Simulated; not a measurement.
# Varying the input for NbW

The reference input for the program (plane-wave DFT with PAW):

```yaml
crystal:
  lattice:
    - [1.61742925, -2.2736268592, 0.0]
    - [1.61742925, 2.2736268592, 0.0]
    - [0.0, 0.0, 4.5984946638]
  atoms:
    - { symbol: Nb, position: [0.0, 0.0, 0.0] }
    - { symbol: W, position: [0.5, 0.5, 0.5] }
basis:
  ecutwfc: 420
kpoints:
  mp_grid: { grid: [6, 6, 4] }
hamiltonian:
  xc: pbe
scf:
  occupations: { method: gaussian, width: 0.1 }
output:
  forces: true
  stress: true
  eigenvalues: true
```

Command:

```bash
dft run input.yaml --threads 1 --pin off --max-ram 1331MiB --backend cpu --events-out ev --progress --plain --runs-dir out
```

The run converges in 6 SCF iterations on 39 irreducible k-points: pressure 0.27 GPa, no gap.

Settings here are deliberately varied, not converged. Each trial's input is given as a difference from the reference's; energies are extrapolated to zero smearing where there is one, and pressure is positive in compression.

Question: Trial 1 (volume scaled):

```diff
 crystal:
   lattice:
-    - [1.61742925, -2.2736268592, 0.0]
-    - [1.61742925, 2.2736268592, 0.0]
-    - [0.0, 0.0, 4.5984946638]
+    - [1.582723885, -2.2248413867, 0.0]
+    - [1.582723885, 2.2248413867, 0.0]
+    - [0.0, 0.0, 4.499824236]
-basis:
-  ecutwfc: 420
+basis: {}
 kpoints:
-  mp_grid: { grid: [6, 6, 4] }
+  mp_grid: { kspacing: 1.4 }
+relax:
+  adjacent_minimum: "off"
+  f_tol: 0.003
+  max_steps: 30
```

What does the program give?

Answer: The relaxation ends after 1 step and 6 SCF iterations, 0.00 meV per atom in free energy under its start, at 15.85 Å³/atom: energy 1.13 eV per atom below the reference, pressure -2.23 GPa, no gap. It warns that the SCF threshold is loose for the stress.

Question: Trial 2:

```diff
 basis:
-  ecutwfc: 420
+  ecutwfc: 500
 kpoints:
-  mp_grid: { grid: [6, 6, 4] }
+  mp_grid: { grid: [2, 2, 1] }
 hamiltonian:
+  dispersion: d3bj
 scf:
+  mixing: { beta: 0.22, ndim: 4, globalisation: backtrack }
+  initial_density: { chi_scale: 0, normalization: atom }
+  max_iter: 72
```

How does this run end?

Answer: The run converges in 9 SCF iterations on 3 irreducible k-points: pressure -24.18 GPa, no gap.

Question: Trial 3 (volume scaled):

```diff
 crystal:
   lattice:
-    - [1.61742925, -2.2736268592, 0.0]
-    - [1.61742925, 2.2736268592, 0.0]
-    - [0.0, 0.0, 4.5984946638]
+    - [1.6543213907, -2.3254862911, 0.0]
+    - [1.6543213907, 2.3254862911, 0.0]
+    - [0.0, 0.0, 4.7033822885]
-basis:
-  ecutwfc: 420
+basis: {}
 kpoints:
-  mp_grid: { grid: [6, 6, 4] }
+  mp_grid: { grid: [3, 1, 5] }
 hamiltonian:
-  xc: pbe
+  xc: rpbe
```

How does this run end?

Answer: The run converges in 8 SCF iterations on 6 irreducible k-points: pressure 11.14 GPa, no gap. It warns that the mesh lowers the symmetry.

Wall-clock times with 2 atoms in the input: PBE relaxation, 1.8 s; RPBE single point, 2 s; PBE+D3(BJ) single point, 2.2 s; PBE single point, 5.5 s. They ran on one thread (processor not recorded). The times give a sense of scale, and aren't a controlled comparison. The program was a development build.
